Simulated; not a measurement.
## SnSe2: the effect of target pressure

The system is SnSe2.

```
Sn Se
1.0
     3.81100    0.00000    0.00000
    -1.90550    3.30042    0.00000
     0.00000    0.00000    6.13600
Sn Se
1 2
Cartesian
  0.0000 0.0000 0.0000
  1.9055 1.1001 4.6081
  0.0000 2.2003 1.5279
```

Alike in all runs:

| Item | Value |
| --- | --- |
| Program | unnamed code |
| Task | relaxation of cell and atoms |
| Functional | PBEsol |
| Potentials or basis | all-electron LAPW, scalar-relativistic |
| Basis error allowed | 0.002 eV/atom |
| k mesh | 8 × 8 × 5 |
| Occupations | fermi-dirac, width 0.05 eV |
| Spin | no spin polarisation |

Each run relaxes the cell or the atoms first.

| target pressure | relaxed volume (Å³/atom) |
| --- | --- |
| 0 GPa | 25.91 |
| 5 GPa | ? |
| 10 GPa | 21.35 |
| 20 GPa | 19.62 |
| 30 GPa | 18.45 |

What does the run with target pressure 5 GPa give?

Relaxed volume 22.77 Å³/atom.

Worked out: In Murnaghan's law V^(-B') rises as a straight line in P. The other rows fit best with B' = 5.8, V0 = 25.92 Å³/atom and B0 = 28 GPa, which gives 22.95 Å³/atom at 5 GPa, against the run's 22.77.

Caveats: this functional lacks dispersion, which binds the layers, so the pressure and a relaxed spacing across them are unreliable; the volume moved by over 15 % (some runs).

Run times: 5 timed runs behind this (PBEsol cell relaxation; inputs of 3 atoms) took 35 to 70 s of wall time each (median 54 s), on 2 threads of Arm Neoverse V2. Launch command: `dft run input.yaml --threads 2 --pin off --max-ram 8192MiB --backend cpu --events-out ev --progress --plain --runs-dir out`. The hosts were shared, and the program was a development build.
